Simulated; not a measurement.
BW2, 6 atoms in the cell. The structure is tetragonal, space group I4/mcm (No. 140). The conventional cell has a = 5.568 Å, b = 5.568 Å, c = 4.744 Å, α = 90.00°, β = 90.00°, γ = 90.00°. W (site symmetry m2m) has 4 B at 2.38 Å and 3 W at 2.66 to 2.69 Å as nearest neighbours. B (site symmetry 422) is surrounded by 2 B at 2.37 Å and 8 W at 2.38 Å. 

```yaml
Program: an electronic-structure code
Task: band structure
Functional: RPBE
Potentials_or_basis: built-in PAW
Cutoff: "420 eV (not typed: the program's choice for these potentials)"
k_mesh: 5 × 5 × 5
Occupations: fermi-dirac, width 0.05 eV
Spin: no spin polarisation
Path: "[[\"G\", \"X\", \"M\", \"G\", \"Z\", \"P\", \"N\", \"Z1\", \"M\"], [\"X\", \"P\"]]"
Points_for_each_segment_of_the_path: 14
```

Potentials or basis: built-in PAW.

Command:

```bash
$ dft run input.yaml --threads 2 --pin off --max-ram 5632MiB --backend cpu --events-out ev --progress --plain --runs-dir out
```

Hardware: 2 threads of Arm Neoverse N1 (shared host).

**Question.** Estimate the wall time of this run.

**Answer.** Run time: 12 s on 2 threads of Arm Neoverse N1, with other jobs on the host, peak memory 0.44 GiB. Counts: scf iterations 6, plane waves 1463, k points 18, bands 46.
